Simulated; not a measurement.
Method: DFT PBE, scalar-relativistic, plane waves, PAW.

Cutoff 420 eV; k points 6×6×6 on the computed 4-atom cell (Γ-centred); Gaussian smearing, width 0.02 eV; no spin polarisation.

```yaml
crystal:
  lattice:
    - [3.98288, -0.00469, 0.05730]
    - [-0.00469, 3.89392, 0.03266]
    - [0.05730, 0.03266, 4.04575]
  atoms:
    - { symbol: Sc, position: [0.00621, 0.00559, 0.00262] }
    - { symbol: F, position: [0.50907, 0.99760, 0.99487] }
    - { symbol: F, position: [0.00139, 0.51195, 0.99635] }
    - { symbol: F, position: [0.98333, 0.98486, 0.50617] }
```

Task: Is this geometry at equilibrium? Which atom feels the largest force?

Result: It isn't. Atom 3 (F) feels (0.08, -0.67, 0.06) eV/Å, 0.682 eV/Å in size.

Task: Give all forces and the stress.

Result:
```csv
atom,Fx,Fy,Fz
Sc1,0.110,0.362,0.123
F2,-0.363,0.122,0.092
F3,0.076,-0.675,0.063
F4,0.178,0.191,-0.277
```
Stress (GPa, compression positive):
```
 6.28 -0.03 -0.51
-0.03 12.95 -0.25
-0.51 -0.25  2.13
```

The PBE single point behind this (4 atoms in its input) took 7.8 s on one thread (processor not recorded). The program was a development build.
